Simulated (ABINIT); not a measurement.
# Sn (Im-3m) in ABINIT: further runs

One crystal, Sn, is run at these levels: LDA, PBEsol, r2SCAN; tasks: equation of state.

All numbers are computed with ABINIT 10.8.3 (patched build); they aren't measurements. Logs are shortened: lines on timing, memory, paths and dates and some standing lists are left out, and cuts for length are marked. The log counts tension as positive stress, the text compression.

## Step 1: The structure

Symmetry: Im-3m, No. 229, cubic system. Conventional cell: a = 3.789 Å, b = 3.789 Å, c = 3.789 Å, α = 90.00°, β = 90.00°, γ = 90.00°. Sn (site symmetry m-3m) is surrounded by 8 Sn at 3.28 Å.

This isn't the form of Sn at room conditions, which is tetragonal (white tin).

## Step 2: Equation of state, LDA

File run.abi:

```
ndtset 7
getwfk -1
scalecart1 3*0.9795861087
scalecart2 3*0.9864848297
scalecart3 3*0.9932883884
scalecart4 3*1.0000000000
scalecart5 3*1.0066227096
scalecart6 3*1.0131594038
scalecart7 3*1.0196128224

pp_dirpath "./"
pseudos "Sn.LDA_PW-JTH.xml"

acell 3*1.0
rprim
    -3.5803730398     3.5803730398     3.5803730398
     3.5803730398    -3.5803730398     3.5803730398
     3.5803730398     3.5803730398    -3.5803730398
ntypat 1
znucl 50
natom 1
typat 1
xred
     0.0000000000     0.0000000000     0.0000000000

ecut 22.0
pawecutdg 44.0

kptopt 1
ngkpt 10 10 10
nshiftk 1
shiftk 0.0 0.0 0.0

ixc 7

nband 11
occopt 3
tsmear 0.05 eV

nstep 100
tolvrs 1.0e-9

iomode 3
prtwf 1
prtden 0
prteig 0
prtebands 0
enunit 2
```

Potentials or basis: JTH PAW LDA v2.0.

Started as:

```bash
> abinit run.abi > log 2>&1
```

run.abo:

```text
.Version 10.8.3 of ABINIT
 DATASET    1 : space group Im -3 m (#229); Bravais cI (body-center cubic)
================================================================================
 Values of the parameters that define the memory need for DATASET  1.
     intxc =       0    ionmov =       0      iscf =      17    lmnmax =      18
     lnmax =       6     mgfft =      27  mpssoang =       3    mqgrid =    3001
     natom =       1  nloc_mem =       2    nspden =       1   nspinor =       1
    nsppol =       1      nsym =      48    n1xccc =       1    ntypat =       1
    occopt =       3   xclevel =       1
       mpw =         871          nfft =       19683          nkpt =          47
 PAW method is used; the additional fine FFT grid is defined by:
   mgfftf=        40    nfftf =     64000
================================================================================
================================================================================
[... 71 lines left out ...]
 DATASET    7 : space group Im -3 m (#229); Bravais cI (body-center cubic)
================================================================================
 Values of the parameters that define the memory need for DATASET  7.
     intxc =       0    ionmov =       0      iscf =      17    lmnmax =      18
     lnmax =       6     mgfft =      30  mpssoang =       3    mqgrid =    3001
     natom =       1  nloc_mem =       2    nspden =       1   nspinor =       1
    nsppol =       1      nsym =      48    n1xccc =       1    ntypat =       1
    occopt =       3   xclevel =       1
       mpw =         969          nfft =       27000          nkpt =          47
 PAW method is used; the additional fine FFT grid is defined by:
   mgfftf=        40    nfftf =     64000
================================================================================
================================================================================

--------------------------------------------------------------------------------
------------- Echo of variables that govern the present computation ------------
--------------------------------------------------------------------------------
 -outvars: echo values of preprocessed input variables --------
            acell      1.0000000000E+00  1.0000000000E+00  1.0000000000E+00 Bohr
              amu      1.18710000E+02
             ecut      2.20000000E+01 Hartree
           enunit           2
           getwfk          -1
              ixc           7
           jdtset        1    2    3    4    5    6    7
         kptrlatt       10    0    0      0   10    0      0    0   10
          kptrlen1     6.07479355E+01
          kptrlen2     6.11757520E+01
          kptrlen3     6.15976671E+01
          kptrlen4     6.20138801E+01
          kptrlen5     6.24245801E+01
[... 38 lines left out ...]
                       3.6274886144E+00 -3.6274886144E+00  3.6274886144E+00
                       3.6274886144E+00  3.6274886144E+00 -3.6274886144E+00
            rprim7    -3.6505942604E+00  3.6505942604E+00  3.6505942604E+00
                       3.6505942604E+00 -3.6505942604E+00  3.6505942604E+00
                       3.6505942604E+00  3.6505942604E+00 -3.6505942604E+00
          spgroup         229
           tolvrs      1.00000000E-09
           tsmear      1.83746611E-03 Hartree
            typat      1
           useylm           1
            znucl       50.00000

================================================================================

 chkinp: Checking input parameters for consistency, jdtset=   1.

 chkinp: Checking input parameters for consistency, jdtset=   2.
[... 43 lines left out ...]
 getcut : COMMENT -
  Note that boxcut > 2.2 ; recall that boxcut=Gcut(box)/Gcut(sphere) = 2
  is sufficient for exact treatment of convolution.
  Such a large boxcut is a waste : you could raise ecut
  e.g. ecut=   53.556134 Hartrees makes boxcut=2

--- Pseudopotential description ------------------------------------------------
- pspini: atom type   1  psp file is ./Sn.LDA_PW-JTH.xml
 Pseudopotential format is: paw10
 basis_size (lnmax)=  6 (lmn_size= 18), orbitals=   0   0   1   1   2   2
 Spheres core radius: rc_sph= 2.51086398
 Shapefunction is BESSEL type: shapef(r,l)=aa(1,l)*jl(q(1,l)*r)+aa(2,l)*jl(q(2,l)*r)
 Radius for shape functions =  1.40702157
 Compensation charge density is not taken into account in XC energy/potential

   3.45380175E+02                                ecore*ucvol(ha*bohr**3)
--------------------------------------------------------------------------------

[... 1255 lines left out ...]
-Cartesian components of stress tensor (GPa)         [Pressure= -5.3683E+00 GPa]
- sigma(1 1)=  5.36829866E+00  sigma(3 2)=  0.00000000E+00
- sigma(2 2)=  5.36829866E+00  sigma(3 1)=  0.00000000E+00
- sigma(3 3)=  5.36829866E+00  sigma(2 1)=  0.00000000E+00

== END DATASET(S) ==============================================================
================================================================================

 -outvars: echo values of variables after computation  --------
            acell      1.0000000000E+00  1.0000000000E+00  1.0000000000E+00 Bohr
           etotal1    -6.9867185435E+01
           etotal2    -6.9867065435E+01
           etotal3    -6.9866816267E+01
           etotal4    -6.9866450755E+01
           etotal5    -6.9865982621E+01
           etotal6    -6.9865424710E+01
           etotal7    -6.9864790481E+01
            fcart1    -0.0000000000E+00 -0.0000000000E+00 -0.0000000000E+00
            fcart2    -0.0000000000E+00 -0.0000000000E+00 -0.0000000000E+00
            fcart3    -0.0000000000E+00 -0.0000000000E+00 -0.0000000000E+00
            fcart4    -0.0000000000E+00 -0.0000000000E+00 -0.0000000000E+00
            fcart5    -0.0000000000E+00 -0.0000000000E+00 -0.0000000000E+00
            fcart6    -0.0000000000E+00 -0.0000000000E+00 -0.0000000000E+00
            fcart7    -0.0000000000E+00 -0.0000000000E+00 -0.0000000000E+00
            rprim1    -3.5072836938E+00  3.5072836938E+00  3.5072836938E+00
                       3.5072836938E+00 -3.5072836938E+00  3.5072836938E+00
                       3.5072836938E+00  3.5072836938E+00 -3.5072836938E+00
[... 17 lines left out ...]
                       3.6505942604E+00  3.6505942604E+00 -3.6505942604E+00
           strten1     1.4224758349E-05  1.4224758349E-05  1.4224758349E-05
                       0.0000000000E+00  0.0000000000E+00  0.0000000000E+00
           strten2     5.1480600474E-05  5.1480600474E-05  5.1480600474E-05
                       0.0000000000E+00  0.0000000000E+00  0.0000000000E+00
           strten3     8.4862921096E-05  8.4862921096E-05  8.4862921096E-05
                       0.0000000000E+00  0.0000000000E+00  0.0000000000E+00
           strten4     1.1469433410E-04  1.1469433410E-04  1.1469433410E-04
                       0.0000000000E+00  0.0000000000E+00  0.0000000000E+00
           strten5     1.4079380967E-04  1.4079380967E-04  1.4079380967E-04
                       0.0000000000E+00  0.0000000000E+00  0.0000000000E+00
           strten6     1.6345627446E-04  1.6345627446E-04  1.6345627446E-04
                       0.0000000000E+00  0.0000000000E+00  0.0000000000E+00
           strten7     1.8246476273E-04  1.8246476273E-04  1.8246476273E-04
                       0.0000000000E+00  0.0000000000E+00  0.0000000000E+00
 Calculation completed.
```

It took 100 s on 1 thread of Intel Xeon Platinum 8259CL at 2.50GHz (Skylake/Cascade Lake), shared host; peak memory 0.12 GiB.

What came out:

- Equilibrium volume: 25.40 Å³/atom (rough: see the caveat)
- Bulk modulus: 58 GPa (rough)

Energy against volume, from the lowest point:
| volume (Å³/atom) | energy (meV/atom) |
| --- | --- |
| 25.573 | 0.00 |
| 26.117 | 3.27 |
| 26.661 | 10.05 |
| 27.205 | 19.99 |
| 27.749 | 32.73 |
| 28.293 | 47.91 |
| 28.837 | 65.17 |

Caveat: pressures at fixed basis lie under the slope of the energies; the minimum lies near or beyond the end of the volumes run.

## Step 3: Equation of state, PBEsol

Edit run.abi of step 2 so:

```diff
@@ -11,3 +11,3 @@
 pp_dirpath "./"
-pseudos "Sn.LDA_PW-JTH.xml"
+pseudos "Sn.GGA_PBE-JTH.xml"
 
@@ -27,2 +27,3 @@
 pawecutdg 44.0
+pawxcdev 0
 
@@ -33,3 +34,3 @@
 
-ixc 7
+ixc -116133
```

Potentials or basis: JTH PAW PBE v2.0.

Started as:

```bash
> abinit run.abi > log 2>&1
```

run.abo:

```text
.Version 10.8.3 of ABINIT
 DATASET    1 : space group Im -3 m (#229); Bravais cI (body-center cubic)
================================================================================
 Values of the parameters that define the memory need for DATASET  1.
     intxc =       0    ionmov =       0      iscf =      17    lmnmax =      18
     lnmax =       6     mgfft =      27  mpssoang =       3    mqgrid =    3001
     natom =       1  nloc_mem =       2    nspden =       1   nspinor =       1
    nsppol =       1      nsym =      48    n1xccc =       1    ntypat =       1
    occopt =       3   xclevel =       2
       mpw =         871          nfft =       19683          nkpt =          47
 PAW method is used; the additional fine FFT grid is defined by:
   mgfftf=        40    nfftf =     64000
================================================================================
================================================================================
[... 71 lines left out ...]
 DATASET    7 : space group Im -3 m (#229); Bravais cI (body-center cubic)
================================================================================
 Values of the parameters that define the memory need for DATASET  7.
     intxc =       0    ionmov =       0      iscf =      17    lmnmax =      18
     lnmax =       6     mgfft =      30  mpssoang =       3    mqgrid =    3001
     natom =       1  nloc_mem =       2    nspden =       1   nspinor =       1
    nsppol =       1      nsym =      48    n1xccc =       1    ntypat =       1
    occopt =       3   xclevel =       2
       mpw =         969          nfft =       27000          nkpt =          47
 PAW method is used; the additional fine FFT grid is defined by:
[... 1371 lines left out ...]

 -outvars: echo values of variables after computation  --------
            acell      1.0000000000E+00  1.0000000000E+00  1.0000000000E+00 Bohr
           etotal1    -6.9712103131E+01
           etotal2    -6.9712155609E+01
           etotal3    -6.9712071409E+01
           etotal4    -6.9711862301E+01
           etotal5    -6.9711544685E+01
           etotal6    -6.9711130637E+01
           etotal7    -6.9710635245E+01
            fcart1    -0.0000000000E+00 -0.0000000000E+00 -0.0000000000E+00
            fcart2    -0.0000000000E+00 -0.0000000000E+00 -0.0000000000E+00
            fcart3    -0.0000000000E+00 -0.0000000000E+00 -0.0000000000E+00
            fcart4    -0.0000000000E+00 -0.0000000000E+00 -0.0000000000E+00
            fcart5    -0.0000000000E+00 -0.0000000000E+00 -0.0000000000E+00
            fcart6    -0.0000000000E+00 -0.0000000000E+00 -0.0000000000E+00
            fcart7    -0.0000000000E+00 -0.0000000000E+00 -0.0000000000E+00
            rprim1    -3.5072836938E+00  3.5072836938E+00  3.5072836938E+00
                       3.5072836938E+00 -3.5072836938E+00  3.5072836938E+00
                       3.5072836938E+00  3.5072836938E+00 -3.5072836938E+00
[... 17 lines left out ...]
                       3.6505942604E+00  3.6505942604E+00 -3.6505942604E+00
           strten1    -3.3571135150E-05 -3.3571135150E-05 -3.3571135150E-05
                       0.0000000000E+00  0.0000000000E+00  0.0000000000E+00
           strten2     6.3692798381E-06  6.3692798381E-06  6.3692798381E-06
                       0.0000000000E+00  0.0000000000E+00  0.0000000000E+00
           strten3     4.1879723811E-05  4.1879723811E-05  4.1879723811E-05
                       0.0000000000E+00  0.0000000000E+00  0.0000000000E+00
           strten4     7.3602659467E-05  7.3602659467E-05  7.3602659467E-05
                       0.0000000000E+00  0.0000000000E+00  0.0000000000E+00
           strten5     1.0132181586E-04  1.0132181586E-04  1.0132181586E-04
                       0.0000000000E+00  0.0000000000E+00  0.0000000000E+00
           strten6     1.2559124821E-04  1.2559124821E-04  1.2559124821E-04
                       0.0000000000E+00  0.0000000000E+00  0.0000000000E+00
           strten7     1.4613002556E-04  1.4613002556E-04  1.4613002556E-04
                       0.0000000000E+00  0.0000000000E+00  0.0000000000E+00
 Calculation completed.
```

Wall time 2 min (1 thread of Intel Xeon Platinum 8259CL at 2.50GHz (Skylake/Cascade Lake), shared host); peak memory 0.14 GiB.

What came out:

| Property | Result |
| --- | --- |
| Equilibrium volume | 26.04 Å³/atom |
| Bulk modulus | 54 GPa |
| Pressure derivative of the bulk modulus | 5.1 (rough: it moves with the points fitted) |

Energy against volume, from the lowest point:
```tsv
volume (Å³/atom)	energy (meV/atom)
25.573	1.43
26.117	0.00
26.661	2.29
27.205	7.98
27.749	16.62
28.293	27.89
28.837	41.37
```

Caveat: pressures at fixed basis lie under the slope of the energies; the PAW data sets were made with another functional, which shifts forces and pressure a little.

## Step 4: Equation of state, r2SCAN

Edit run.abi of step 3 so:

```diff
@@ -25,5 +25,4 @@
 
-ecut 22.0
-pawecutdg 44.0
-pawxcdev 0
+ecut 26.0
+pawecutdg 48.0
 
@@ -34,3 +33,5 @@
 
-ixc -116133
+ixc -497498
+usekden 1
+pawxcdev 0
 
@@ -41,3 +42,3 @@
 nstep 100
-tolvrs 1.0e-9
+tolvrs 1.0e-7
```

Potentials or basis: JTH PAW PBE v2.0.

Started as:

```bash
> abinit run.abi > log 2>&1
```

run.abo:

```text
.Version 10.8.3 of ABINIT
 DATASET    1 : space group Im -3 m (#229); Bravais cI (body-center cubic)
================================================================================
 Values of the parameters that define the memory need for DATASET  1.
     intxc =       0    ionmov =       0      iscf =      17    lmnmax =      18
     lnmax =       6     mgfft =      30  mpssoang =       3    mqgrid =    3001
     natom =       1  nloc_mem =       2    nspden =       1   nspinor =       1
    nsppol =       1      nsym =      48    n1xccc =       1    ntypat =       1
    occopt =       3   xclevel =       2
       mpw =        1112          nfft =       27000          nkpt =          47
 PAW method is used; the additional fine FFT grid is defined by:
   mgfftf=        40    nfftf =     64000
================================================================================
================================================================================
[... 71 lines left out ...]
 DATASET    7 : space group Im -3 m (#229); Bravais cI (body-center cubic)
================================================================================
 Values of the parameters that define the memory need for DATASET  7.
     intxc =       0    ionmov =       0      iscf =      17    lmnmax =      18
     lnmax =       6     mgfft =      30  mpssoang =       3    mqgrid =    3001
     natom =       1  nloc_mem =       2    nspden =       1   nspinor =       1
    nsppol =       1      nsym =      48    n1xccc =       1    ntypat =       1
    occopt =       3   xclevel =       2
       mpw =        1247          nfft =       27000          nkpt =          47
 PAW method is used; the additional fine FFT grid is defined by:
[... 1389 lines left out ...]

 -outvars: echo values of variables after computation  --------
            acell      1.0000000000E+00  1.0000000000E+00  1.0000000000E+00 Bohr
           etotal1    -5.0052466275E+01
           etotal2    -5.0052729563E+01
           etotal3    -5.0052843177E+01
           etotal4    -5.0052822023E+01
           etotal5    -5.0052683113E+01
           etotal6    -5.0052437677E+01
           etotal7    -5.0052101682E+01
            fcart1    -0.0000000000E+00 -0.0000000000E+00 -0.0000000000E+00
            fcart2    -0.0000000000E+00 -0.0000000000E+00 -0.0000000000E+00
            fcart3    -0.0000000000E+00 -0.0000000000E+00 -0.0000000000E+00
            fcart4    -0.0000000000E+00 -0.0000000000E+00 -0.0000000000E+00
            fcart5    -0.0000000000E+00 -0.0000000000E+00 -0.0000000000E+00
            fcart6    -0.0000000000E+00 -0.0000000000E+00 -0.0000000000E+00
            fcart7    -0.0000000000E+00 -0.0000000000E+00 -0.0000000000E+00
            rprim1    -3.5072836938E+00  3.5072836938E+00  3.5072836938E+00
                       3.5072836938E+00 -3.5072836938E+00  3.5072836938E+00
                       3.5072836938E+00  3.5072836938E+00 -3.5072836938E+00
[... 17 lines left out ...]
                       3.6505942604E+00  3.6505942604E+00 -3.6505942604E+00
           strten1    -7.8068825046E-05 -7.8068825046E-05 -7.8068825046E-05
                       0.0000000000E+00  0.0000000000E+00  0.0000000000E+00
           strten2    -3.6002356124E-05 -3.6002356124E-05 -3.6002356124E-05
                       0.0000000000E+00  0.0000000000E+00  0.0000000000E+00
           strten3     2.1433464457E-06  2.1433464457E-06  2.1433464457E-06
                       0.0000000000E+00  0.0000000000E+00  0.0000000000E+00
           strten4     3.6393419863E-05  3.6393419863E-05  3.6393419863E-05
                       0.0000000000E+00  0.0000000000E+00  0.0000000000E+00
           strten5     6.6742144988E-05  6.6742144988E-05  6.6742144988E-05
                       0.0000000000E+00  0.0000000000E+00  0.0000000000E+00
           strten6     9.3106294700E-05  9.3106294700E-05  9.3106294700E-05
                       0.0000000000E+00  0.0000000000E+00  0.0000000000E+00
           strten7     1.1526245794E-04  1.1526245794E-04  1.1526245794E-04
                       0.0000000000E+00  0.0000000000E+00  0.0000000000E+00
 Calculation completed.
```

Wall time 6.9 min (1 thread of Intel Xeon Platinum 8259CL at 2.50GHz (Skylake/Cascade Lake), shared host); peak memory 0.15 GiB.

Results:

```yaml
Equilibrium_volume: 26.84 Å³/atom
Bulk_modulus: 51 GPa
Pressure_derivative_of_the_bulk_modulus: 5.0
```

Energy against volume, from the lowest point:
```csv
volume (Å³/atom),energy (meV/atom)
25.573,10.26
26.117,3.09
26.661,0.00
27.205,0.58
27.749,4.36
28.293,11.03
28.837,20.18
```

Caveat: pressures at fixed basis lie under the slope of the energies; the PAW data sets were made with another functional, which shifts forces and pressure a little.

## Step 5: For comparison

An earlier run on the cell as given: functional PBE; potentials or basis JTH PAW PBE v2.0; cutoff 599 eV; k mesh 10 × 10 × 10; occupations fermi-dirac, width 0.05 eV; no spin polarisation.

- Pressure: 0.6 GPa
- Band gap on the k mesh: none (metal or under the smearing width)
- Valence electrons inside the program's atomic spheres: Sn 11.84 (radii [1.3287] Å)

## Step 6: Summary

```tsv
task	level	potentials or basis	cutoff (eV)	fine-grid cutoff	V0 of scaled cells (Å³/atom)	B0 (GPa)
equation of state	LDA	JTH PAW LDA v2.0	599	1197.3 eV	-	-
equation of state	PBEsol	JTH PAW PBE v2.0	599	1197.3 eV	26.04	54
equation of state	r2SCAN	JTH PAW PBE v2.0	707	1306.15 eV	26.84	51
single point	PBE	JTH PAW PBE v2.0	599	1197.3 eV	-	-
```

Alike in all rows: no spin polarisation; cell as given; k mesh 10 × 10 × 10; smearing fermi-dirac 0.05 eV.

Caveats: pressures at fixed basis lie under the slope of the energies (some runs); the PAW data sets were made with another functional, which shifts forces and pressure a little (some runs); the minimum lies near or beyond the end of the volumes run (some runs).

Total energies depend on the potentials used, so only differences within one code and one set of settings carry meaning.
